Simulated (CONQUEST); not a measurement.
# BaHg under changes of volume

One of the cells (36.485 Å³/atom); the others are scaled copies at fixed shape and fractional positions:

```
Hg Ba
1.0
     4.17876    0.00000    0.00000
     0.00000    4.17876    0.00000
     0.00000    0.00000    4.17876
Hg Ba
1 1
Direct
  0.50000 0.50000 0.50000
  0.00000 0.00000 0.00000
```

The cell comes from a database or a generator and needn't be the stable form of this composition.

* Program: CONQUEST 1.3
* Functional: PBE
* Potentials or basis: PseudoDojo NC PBE, DZP, grid of 40 × 40 × 40 points
* k mesh: 7 × 7 × 7
* Occupations: fermi-dirac, width 0.05 eV
* Spin: no spin polarisation

```tsv
volume (Å³/atom)	energy over the lowest point (meV/atom)	pressure (GPa)
34.296	34.08	3.2
35.025	21.36	2.3
35.755	12.06	1.7
36.485	5.61	1.1
37.215	1.72	0.7
37.944	0.00	0.1
38.674	?	?
```

What does the run at 38.674 Å³/atom give?

Energy over the lowest point 0.72 meV/atom; pressure -0.3 GPa.

Worked out: A Birch-Murnaghan fit of order 3 (a polynomial in V^(-2/3)) to the other rows has its minimum at 38.24 Å³/atom, just outside them, with B0 = V·E''(V) = 20 GPa and B' = 7.0. It gives 0.14 meV/atom at 38.674 Å³/atom, against the run's 0.72, and -dE/dV = -0.2 GPa, against -0.3.

Energies are extrapolated to zero smearing.

Caveats: the basis of atomic orbitals isn't converged, which shifts pressures, moduli and gaps.

Cost: 7 timed runs behind this (PBE equation of state) took 40 to 45 s of wall time each (median 42 s), on one thread of Intel Xeon Platinum 8488C (Sapphire Rapids). Launch command: `OMP_NUM_THREADS=1 Conquest`. The hosts were shared with other jobs, which can slow a run.
